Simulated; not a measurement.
AlRh: the effect of functional

The system is AlRh.

```xyz
2
Lattice="2.9573 0.0000 0.0000 0.0000 2.9573 0.0000 0.0000 0.0000 2.9573" Properties=species:S:1:pos:R:3 pbc="T T T"
Rh    1.4787    1.4787    1.4787
Al    0.0000    0.0000    0.0000
```

The cell comes from a database or a generator and needn't be the stable form of this composition.

The cell isn't the ideal one: volume scaled by 0.98.

Alike in all runs:

```yaml
Program: an electronic-structure code
Task: single point
Potentials_or_basis: all-electron LAPW, scalar-relativistic
Cutoff: 250 eV (chosen from the basis error)
Basis_error_allowed: 0.001 eV/atom
k_mesh: 9 × 9 × 9
Occupations: fermi-dirac, width 0.05 eV
Spin: no spin polarisation
```

```tsv
functional	pressure (GPa)
LDA	-2.0
PBEsol	?
r2SCAN	4.7
```

Q: What does the run with functional PBEsol give?

A: Pressure 3.2 GPa.

Runs at the PBE level aren't shown here.

Wall time of the runs with 2 atoms in the input: PBEsol single point, 6.3 s; LDA single point, 8.4 s; r2SCAN single point, 13 s. They ran on one thread of Intel Xeon at 2.7 GHz. This isn't a like-for-like benchmark. The hosts were shared, so the times are rough. The program was a development build.
